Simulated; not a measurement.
# Trial structures of PbSO3

PbSO3 was placed in 7 structures, taken from a database of computed structures, borrowed from other compounds or built from prototypes, and relaxed with PBEsol and then r2SCAN+rVV10, symmetry kept. Energies are static, from a final single point; gaps are the least over its mesh and special points. Computed values for non-magnetic cells; some structures come from databases, others from prototypes and may be hypothetical.

| start | ends in | volume (Å³/atom) | energy, r2SCAN+rVV10 (meV/atom) | gap, r2SCAN+rVV10 (eV) | shaken (PBEsol) |
| --- | --- | --- | --- | --- | --- |
| BiSbTe3 type (No. 160) | R3m | 14.02 | 1174 | unsettled | not tested |
| SrTiO3 type (No. 140) | Pm-3m | 11.72 | 859 | metal | not tested |
| KZnF3 type (No. 221) | Pm-3m | 11.72 | 862 | metal | falls 704 meV |
| database cell P2_1/m (10 atoms) | P2_1/m | 14.43 | 0 | 3.80 | not tested |
| CsInF3 type (No. 225) | Pm-3m | 11.72 | 860 | metal | not tested |
| NaNbO3 type (No. 148) | R-3m | 14.72 | 131 | 2.81 | not tested |
| NaNbO3 type (No. 161) | R3m | 15.37 | 79 | 2.69 | not tested |

Energies count from the lowest cell; the last column tells what a randomly displaced small cell does when relaxed without symmetry, which tests only the distortions that fit it.

Of the symmetric cells the lowest is the one started from database cell P2_1/m (10 atoms), which ends in P2_1/m (No. 11), 79 meV an atom below the next (NaNbO3 type (No. 161)). Other structures, not tried here, could lie lower.

The start from SrTiO3 type (No. 140), CsInF3 type (No. 225) relaxes into the same structure as KZnF3 type (No. 221). The cells shaken are PBEsol's, whose volumes can differ from those tabled by ten per cent. The falls are PBEsol's, in meV an atom on the shaken cell's own mesh; a cell that falls isn't a minimum, and its place in the table may change once it distorts.

The cells in order of energy (the first three):
- database cell P2_1/m (10 atoms): P2_1/m, 14.43 Å³ an atom. Pb has 9 O at 2.57–2.86 Å; S has 3 O at 1.53–1.54 Å; O has 1 S at 1.54 Å and 3 Pb at 2.57–2.81 Å; O has 1 S at 1.53 Å and 3 Pb at 2.70–2.86 Å.
- NaNbO3 type (No. 161): R3m, 15.37 Å³ an atom. Pb is surrounded by 3 O at 2.43 Å; S is surrounded by 3 O at 1.55 Å; O is surrounded by 1 S at 1.55 Å and 1 Pb at 2.43 Å.
- NaNbO3 type (No. 148): R-3m, 14.72 Å³ an atom. Pb has 9 O at 2.70–2.97 Å; S has 3 O at 1.51 Å; O has 1 S at 1.51 Å and 3 Pb at 2.70–2.97 Å.

The lowest symmetric cell:
```yaml
crystal:
  lattice:
    - [4.48810, 0.00000, 0.05319]
    - [0.00000, 5.31202, 0.00000]
    - [-1.74985, 0.00000, 6.03005]
  atoms:
    - { symbol: Pb, position: [0.35168, 0.25000, 0.72328] }
    - { symbol: Pb, position: [0.64832, 0.75000, 0.27672] }
    - { symbol: S, position: [0.91313, 0.75000, 0.82711] }
    - { symbol: S, position: [0.08687, 0.25000, 0.17289] }
    - { symbol: O, position: [0.19842, 0.02290, 0.32560] }
    - { symbol: O, position: [0.80158, 0.52290, 0.67440] }
    - { symbol: O, position: [0.80158, 0.97710, 0.67440] }
    - { symbol: O, position: [0.19842, 0.47710, 0.32560] }
    - { symbol: O, position: [0.73501, 0.25000, 0.13507] }
    - { symbol: O, position: [0.26499, 0.75000, 0.86493] }
```

Spin-orbit coupling is left out; in compounds of Pb, Bi, Tl or Hg it can lower a gap by up to about 1 eV, split its edges or invert the bands.

Wall time of the runs with 5 to 10 atoms in the input: r2SCAN+rVV10 single point (7 runs), 6.6 to 43 s each; PBEsol relaxation (8 runs), 8.3 s to 9.3 min each; r2SCAN+rVV10 relaxation (7 runs), 19 s to 2.1 min each. They ran on 2 to 4 threads of various Arm Neoverse processors. Launch command of the longest: `dft run input.yaml --threads 2 --pin off --max-ram 2211MiB --backend cpu --events-out ev --progress --plain --runs-dir out`. This isn't a like-for-like benchmark. The hosts were shared, so the times are rough. The program was a development build.
